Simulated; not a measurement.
# How much do the gradients of Ca₂Nb₂O₇ depend on the method?

Cell: a Materials Project structure (computed, not necessarily an observed phase).

Space group Fd-3m:1 (No. 227); a = 10.5834 Å.

```
site  Wyckoff  site symmetry       x       y       z
  Ca      16d           .-3m  0.3750  0.1250  0.8750
  Nb      16c           .-3m  0.3750  0.6250  0.8750
  O9       8b           -43m  0.0000  0.0000  0.5000
 O11      48f           2.mm  0.5000  0.5000  0.8074
```

One atom of each set is listed; the run and its k-mesh use a cell of 22 atoms with edges of 7.48, 7.48, 7.48 Å.

First run. All values are calculated (DFT, PBE, plane waves and PAW, scalar-relativistic, 420 eV cutoff, Γ-centred 4×4×4 k-points, Fermi–Dirac smearing 0.02 eV), not measured.

| site | V_zz (10²¹ V/m²) | η |
| --- | --- | --- |
| Ca | -8.47 | 0.00 |
| Nb | 2.30 | 0.00 |
| O11 | 0.68 | 0.53 |

Second run. The same atoms and settings, except that the gradients are read without the response of the frozen cores to their surroundings (frozen_core: stored), which the first run includes.

Task: Given the first result, estimate the second.

Result: 

| site | V_zz | η | change of V_zz |
| --- | --- | --- | --- |
| Ca | -8.43 | 0.00 | +0.04 |
| Nb | 2.25 | 0.00 | -0.05 |
| O11 | 0.74 | 0.51 | +0.06 |

The largest change of V_zz is on O11, from 0.68 to 0.74. In per cent, |V_zz| changes by 0 on Ca, -2 on Nb, +9 on O (all sites that start above 0.5). Sites without a gradient aren't listed.

The largest force is 0.3 eV/Å, so the atoms aren't at the calculated equilibrium and relaxing them would move these values. Without spin–orbit coupling (the program notes it for Nb) the gradients can shift by some per cent, and by up to a factor of two, as the program warns.

Timing: two timed runs behind this (inputs of 22 atoms) needed 20 s of wall time each, on one thread of Intel Xeon 6975P-C (Granite Rapids). Launch command: `dft run input.yaml --threads 1 --pin off --max-ram 2560MiB --backend cpu --events-out ev --progress --plain --runs-dir out`. The hosts were shared with other jobs. The program was a development build.
